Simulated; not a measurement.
**An elastic constant from a strain scan in YOF**

Theory: DFT PBE, scalar-relativistic, plane waves, PAW. The runs took a 420 eV cutoff, a Γ-centred 6×6×8 mesh and Gaussian smearing (0.05 eV). No spin polarisation. Energies are free energies at this smearing, counted from the undisturbed cell; pressure is positive in compression.

Reference structure (relaxed at this level; it needn't be the usual structure):

```
CELL_PARAMETERS angstrom
3.29839 -1.90978 -0.25425
3.29839 1.90978 -0.25425
-1.70861 0.00000 6.51969
ATOMIC_POSITIONS crystal
Y 0.75921 0.75921 0.77754
Y 0.24079 0.24079 0.22246
O 0.12181 0.12181 0.86542
O 0.87819 0.87819 0.13458
F 0.37007 0.37007 0.61021
F 0.62993 0.62993 0.38979
```

The cell is strained by ε times the Voigt pattern (0, 0, 1, 0, 0, 0) (xx, yy, zz, yz, xz, xy; engineering shear) with fractional coordinates fixed. The cell holds 6 atoms in V0 = 80.48 Å³. The stress column is τ = (1/V0) dE/dε, got from the stress tensor σ (compression positive) at each point as −det(1 + εP) σ : P(1 + εP)⁻¹, with P the pattern as a tensor.

| ε | ΔE (meV/atom) | τ (GPa) |
| --- | --- | --- |
| -0.1000 | 134.146 | -38.860 |
| -0.0750 | 67.948 | -24.990 |
| -0.0500 | 27.293 | -14.333 |
| -0.0250 | 6.205 | -6.191 |
| 0.0000 | 0.000 | -0.013 |
| 0.0250 | 5.065 | 4.637 |
| 0.0500 | 18.575 | 8.104 |
| 0.0750 | 38.353 | 10.660 |
| 0.0875 | 50.037 | 11.663 |
| 0.1000 | ? | ? |

**Question.** Which combination of elastic constants does this scan measure, and how large is it?

**Answer.** For small ε, τ = τ0 + Kε with K = pᵀCp, which for this pattern is C33 in the Cartesian frame shown. The parabola through τ at ε = -0.0250, 0 and 0.0250 has slope K = 217 GPa at zero. The energies per cell, E = NΔE, of the same two points give K = 2[E(ε₊)/ε₊ − E(ε₋)/ε₋]/[(ε₊ − ε₋)V0] = 215 GPa, in agreement. These are clamped-ion values.

**Question.** Predict the withheld row at ε = 0.1000 from the harmonic law, and compare.

**Answer.** ΔE = V0(τ0 ε + Kε²/2)/N = 90.532 meV/atom and τ = 21.64 GPa. The calculation gives 62.707 meV/atom and 12.51 GPa: the energy lies 31 % below the harmonic value, as bonds soften when stretched.

Forces appear on the atoms along this scan, and letting them relax would lower the energy and soften the response.

Cost: 10 runs of about 0.94 core-minutes in all, on Intel Xeon 6975P-C (Granite Rapids) (shared hosts).